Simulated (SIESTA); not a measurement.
Input of a SIESTA 5.4.2 run:

File SnS.fdf:

```
SystemName                      SnS
SystemLabel                     SnS
NumberOfSpecies                 2
NumberOfAtoms                   2
%block ChemicalSpeciesLabel
  1  50 Sn
  2  16 S
%endblock ChemicalSpeciesLabel

LatticeConstant                 1.0 Ang
%block LatticeVectors
     0.0000000000     3.2651420000     3.2651420000
     3.2651420000     0.0000000000     3.2651420000
     3.2651420000     3.2651420000     0.0000000000
%endblock LatticeVectors
AtomicCoordinatesFormat         Fractional
%block AtomicCoordinatesAndAtomicSpecies
     0.0000000000     0.0000000000     0.0000000000  1  Sn
     0.2500000000     0.2500000000     0.2500000000  2  S
%endblock AtomicCoordinatesAndAtomicSpecies

%block kgrid.MonkhorstPack
    7   0   0  0.0
    0   7   0  0.0
    0   0   7  0.0
%endblock kgrid.MonkhorstPack
XC.Functional                   GGA
XC.Authors                      PBEsol
PAO.BasisSize                   DZP
PAO.EnergyShift                 0.003 Ry
Mesh.Cutoff                     500 Ry
OccupationFunction              FD
ElectronicTemperature           0.05 eV
MaxSCFIterations                120
SCF.MustConverge                false
SCF.Mixer.Method                Pulay
SCF.Mixer.Weight                0.25
SCF.Mixer.History               8
SCF.DM.Tolerance                5.0e-05
SCF.H.Tolerance                 1.0e-03 eV
WriteForces                     true
Charge.Mulliken                 end
BandLinesScale                  ReciprocalLatticeVectors
%block BandLines
    1    0.000000   0.000000   0.000000  \Gamma
   12    0.500000   0.000000   0.500000  X
    6    0.500000   0.250000   0.750000  W
    4    0.375000   0.375000   0.750000  K
   13    0.000000   0.000000   0.000000  \Gamma
   11    0.500000   0.500000   0.500000  L
    8    0.625000   0.250000   0.625000  U
    4    0.500000   0.250000   0.750000  W
    9    0.500000   0.500000   0.500000  L
    8    0.375000   0.375000   0.750000  K
    1    0.625000   0.250000   0.625000  U
    4    0.500000   0.000000   0.500000  X
%endblock BandLines
%block PAO.Basis
  Sn 4
  n=5 0 2
    6.406 0.000
  n=5 1 2
    8.599 0.000
  n=4 2 2
    3.767 0.000
  n=5 2 1
    8.599
%endblock PAO.Basis
```

Potentials or basis: PseudoDojo 0.4 standard (PBEsol files), DZP (energy shift 0.003 Ry; two zetas on semicore shells).

The run is started by

```console
$ siesta < SnS.fdf > SnS.out 2>&1
```

Q: What does it give for the band gap along the path?

A: 0.05 eV, indirect (least direct gap 0.67 eV).

Q: Predict the band gap on the k mesh.

A: 0.29 eV, indirect (least direct gap 0.73 eV).

Levels at the corners of the path, in eV from the valence-band top:
| point | band 6 | band 7 | band 8 | band 9 | band 10 | band 11 | band 12 | band 13 | band 14 | band 15 |
| --- | --- | --- | --- | --- | --- | --- | --- | --- | --- | --- |
| Γ | -12.99 | -5.08 | -2.41 | -2.41 | -2.41 | 1.70 | 1.70 | 1.70 | 7.76 | 7.76 |
| X | -12.26 | -7.44 | -3.59 | -3.59 | -0.62 | 0.05 | 4.42 | 4.42 | 5.54 | 8.06 |
| W | -12.26 | -7.40 | -3.89 | -3.81 | 0.00 | 1.90 | 2.05 | 4.20 | 5.33 | 8.07 |
| K | -12.28 | -7.38 | -4.05 | -3.39 | -0.48 | 1.24 | 3.51 | 3.76 | 5.36 | 8.14 |
| Γ | -12.99 | -5.08 | -2.41 | -2.41 | -2.41 | 1.70 | 1.70 | 1.70 | 7.76 | 7.76 |
| L | -12.46 | -7.17 | -2.90 | -2.90 | -2.12 | 2.41 | 2.41 | 3.17 | 7.50 | 8.39 |
| U | -12.28 | -7.38 | -4.05 | -3.39 | -0.48 | 1.24 | 3.51 | 3.76 | 5.36 | 8.14 |
| W | -12.26 | -7.40 | -3.89 | -3.81 | 0.00 | 1.90 | 2.05 | 4.20 | 5.33 | 8.07 |
| L | -12.46 | -7.17 | -2.90 | -2.90 | -2.12 | 2.41 | 2.41 | 3.17 | 7.50 | 8.39 |
| K | -12.28 | -7.38 | -4.05 | -3.39 | -0.48 | 1.24 | 3.51 | 3.76 | 5.36 | 8.14 |
| U | -12.28 | -7.38 | -4.05 | -3.39 | -0.48 | 1.24 | 3.51 | 3.76 | 5.36 | 8.14 |
| X | -12.26 | -7.44 | -3.59 | -3.59 | -0.62 | 0.05 | 4.42 | 4.42 | 5.54 | 8.06 |

Caveat: spin-orbit coupling is left out, which moves the levels of the heavy elements; the mesh misses the band edges, which the band path finds closer together; the basis of atomic orbitals isn't converged, which shifts pressures, moduli and gaps.

Run time: the PBEsol band structure behind this (2 atoms in its input) took 13 s of wall time on one thread of AMD EPYC 9R45 (Zen 5). The host was shared, so the time is rough.
